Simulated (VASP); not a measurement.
MnPt, 2 atoms in the cell. It takes space group P4/mmm (No. 123, tetragonal). Conventional cell: a = 2.830 Å, b = 2.830 Å, c = 3.660 Å, α = 90.00°, β = 90.00°, γ = 90.00°. Around Pt (site symmetry 4/mmm) lie 8 Mn at 2.71 Å and 4 Pt at 2.83 Å. Mn (site symmetry 4/mmm) is surrounded by 8 Pt at 2.71 Å and 4 Mn at 2.83 Å. 

```yaml
Program: VASP 6.6.1
Task: single point
Functional: PBE
Potentials_or_basis: VASP PAW PBE potentials, release 64 (Pt, Mn_pv)
Cutoff: 520 eV
k_mesh: 9 × 9 × 7
Occupations: fermi-dirac, width 0.05 eV
Spin: collinear spin, ferromagnetic start
Starting_moments: "[0.0, 5.5] μB"
Further_INCAR_settings: ALGO = Fast; EDIFF = 1e-06; NBANDS = 22
```

Potentials or basis: VASP PAW PBE potentials, release 64 (Pt, Mn_pv).

The run is started by

```console
$ cat potpaw_PBE.64/Pt/POTCAR potpaw_PBE.64/Mn_pv/POTCAR > POTCAR
$ mpirun -np 1 vasp_std > vasp.out
```

Hardware: 1 thread of AMD EPYC 7R13 Processor (Zen 3), on a shared host.

Q: Estimate the wall time of this run.

A: It took 97 s on 1 thread of AMD EPYC 7R13 Processor (Zen 3) (shared host), peak memory 0.16 GiB. Counts: scf iterations 15, k points 60.
